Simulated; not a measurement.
Input and command of a plane-wave DFT calculation:

```yaml
crystal:
  lattice:
    - [3.29838539, -1.9097828448, -0.2415343237]
    - [3.29838539, 1.9097828448, -0.2415343237]
    - [-1.7086133048, 0.0, 6.193701536]
  atoms:
    - { symbol: "Y", position: [0.7592063158, 0.7592063158, 0.777537465] }
    - { symbol: "Y", position: [0.2407936842, 0.2407936842, 0.222462535] }
    - { symbol: O, position: [0.1218064811, 0.1218064811, 0.8654186992] }
    - { symbol: O, position: [0.8781935189, 0.8781935189, 0.1345813008] }
    - { symbol: F, position: [0.3700664244, 0.3700664244, 0.6102093622] }
    - { symbol: F, position: [0.6299335756, 0.6299335756, 0.3897906378] }
basis:
  ecutwfc: 420
kpoints:
  mp_grid: { grid: [6, 6, 8] }
hamiltonian:
  xc: pbe
scf:
  occupations: { method: gaussian, width: 0.05 }
output:
  forces: true
  stress: true
  eigenvalues: true
  write_density: true
  write_potential: true
  elf: true
  volumetric_format: npy
```

```bash
dft run input.yaml --threads 1 --pin off --max-ram 2560MiB --backend cpu --events-out ev --progress --plain --runs-dir out
```

Processor: Intel(R) Xeon(R) 6975P-C (Granite Rapids), 1 thread, on a host shared with other jobs.

Task: How long does it run, and how much memory does it take?

Result: About 6.1 s on 1 thread of Intel(R) Xeon(R) 6975P-C (Granite Rapids) (shared host), peak memory 0.48 GiB. It solves 30 bands at 89 k points (the mesh reduced by the symmetry that the task leaves, which can be less than the crystal's) with about 1489 plane waves, in 6 SCF iterations.
